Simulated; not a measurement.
# Mo2N: the cost of one run

Program: an electronic-structure code. Level of theory: DFT r2SCAN, PAW, plane waves, scalar-relativistic. These are calculated values, not measurements.

## Step 1: The structure to begin with

The structure is tetragonal, space group I4_1/amd (No. 141). The conventional cell has a = 4.200 Å, b = 4.200 Å, c = 8.000 Å, α = 90.00°, β = 90.00°, γ = 90.00°. Around Mo (site symmetry 2mm) lie 3 N at 2.06 to 2.10 Å. Around N (site symmetry -4m2) lie 6 Mo at 2.06 to 2.10 Å.

As a file:

```cif
data_structure
_symmetry_space_group_name_H-M 'P 1'
_symmetry_Int_Tables_number 1
_cell_length_a 4.9820
_cell_length_b 4.9820
_cell_length_c 4.9820
_cell_angle_alpha 130.139
_cell_angle_beta 130.139
_cell_angle_gamma 73.185
_cell_volume 70.56
loop_
_atom_site_label
_atom_site_type_symbol
_atom_site_fract_x
_atom_site_fract_y
_atom_site_fract_z
_atom_site_occupancy
Mo1 Mo 0.25800 0.25800 0.00000 1
Mo2 Mo 0.00800 0.50800 0.50000 1
Mo3 Mo 0.49200 0.99200 0.50000 1
Mo4 Mo 0.74200 0.74200 0.00000 1
N1 N 0.00000 0.00000 0.00000 1
N2 N 0.75000 0.25000 0.50000 1
```

In tables a label like N6 counts atoms in the order of input.yaml; a structure file may count by element.

First come: parallel moments, plain SCF; opposed moments +--+, plain SCF; no spin polarisation; spin on, no moments given (the program may seed its own), plain SCF. Further starts follow from what these give.

“Plain SCF” means no search for lower states. 

The total moment includes the space between the atomic spheres.

## Step 2: Parallel moments, plain SCF

The input, input.yaml:

```yaml
crystal:
  lattice:
    - [-2.1, 2.1, 4.0]
    - [2.1, -2.1, 4.0]
    - [2.1, 2.1, -4.0]
  atoms:
    - { symbol: Mo, position: [0.258, 0.258, 0.0], spin: 2.0 }
    - { symbol: Mo, position: [0.008, 0.508, 0.5], spin: 2.0 }
    - { symbol: Mo, position: [0.492, 0.992, 0.5], spin: 2.0 }
    - { symbol: Mo, position: [0.742, 0.742, 0.0], spin: 2.0 }
    - { symbol: "N", position: [0.0, 0.0, 0.0] }
    - { symbol: "N", position: [0.75, 0.25, 0.5] }
magnetization:
  spin_polarized: true
hamiltonian:
  xc: r2scan
  pseudopotentials: { kind: paw }
basis:
  ecutwfc: 500
kpoints:
  mp_grid: { grid: [5, 5, 6] }
scf:
  occupations: { method: fermi_dirac, width: 0.1 }
  lower_state_search: "off"
output:
  forces: true
  stress: true
```

The run is started by

```console
dft run input.yaml --threads 2 --pin off --max-ram 5120MiB --backend cpu --events-out ev --progress --plain --runs-dir out
```

What time and memory should one allow on 2 threads of Arm Neoverse V2, shared host?

About 49 s, with a peak of 0.82 GiB.
